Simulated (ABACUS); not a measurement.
## Pa under changes of volume

One of the cells (25.441 Å³/atom); the others are scaled copies at fixed shape and fractional positions:

```
CELL_PARAMETERS angstrom
-1.97550 1.97550 1.62972
1.97550 -1.97550 1.62972
1.97550 1.97550 -1.62972
ATOMIC_POSITIONS crystal
Pa 0.00000 0.00000 0.00000
```

| Quantity | Value |
| --- | --- |
| Program | ABACUS 3.10.1 |
| Functional | B86bPBE |
| Potentials or basis | unnamed-code NC PBE, unnamed-code NC actinides |
| Cutoff | 1129 eV |
| Density cutoff | 4517 eV |
| Basis | plane waves |
| k mesh | 9 × 9 × 9 |
| Occupations | fermi-dirac, width 0.05 eV |
| Spin | no spin polarisation |

| volume (Å³/atom) | energy over the lowest point (meV/atom) | pressure (GPa) |
| --- | --- | --- |
| 23.944 | 23.31 | 5.5 |
| 24.443 | 9.15 | 3.4 |
| 24.942 | 1.54 | 1.3 |
| 25.441 | 0.00 | -0.5 |
| 25.939 | 4.07 | -2.2 |
| 26.438 | ? | ? |

Problem. What does the run at 26.438 Å³/atom give?

Solution. Energy over the lowest point 13.29 meV/atom; pressure -3.8 GPa.

Worked out: A Birch-Murnaghan fit of order 3 (a polynomial in V^(-2/3)) to the other rows has its minimum at 25.32 Å³/atom with B0 = V·E''(V) = 93 GPa and B' = 2.9 at fixed shape and positions, which overstates the stiffness. It gives 13.35 meV/atom at 26.438 Å³/atom, against the run's 13.29, and -dE/dV = -3.8 GPa, against -3.8.

Energies are extrapolated to zero smearing.

Caveats: the potentials were made for another functional, which shifts forces and pressure.

Time and hardware: 6 timed runs behind this (B86bPBE equation of state) took 12 to 15 s of wall time each (median 14 s), on 4 MPI ranks of Intel Xeon Platinum 8488C (Sapphire Rapids). The hosts were shared, so the times are rough.
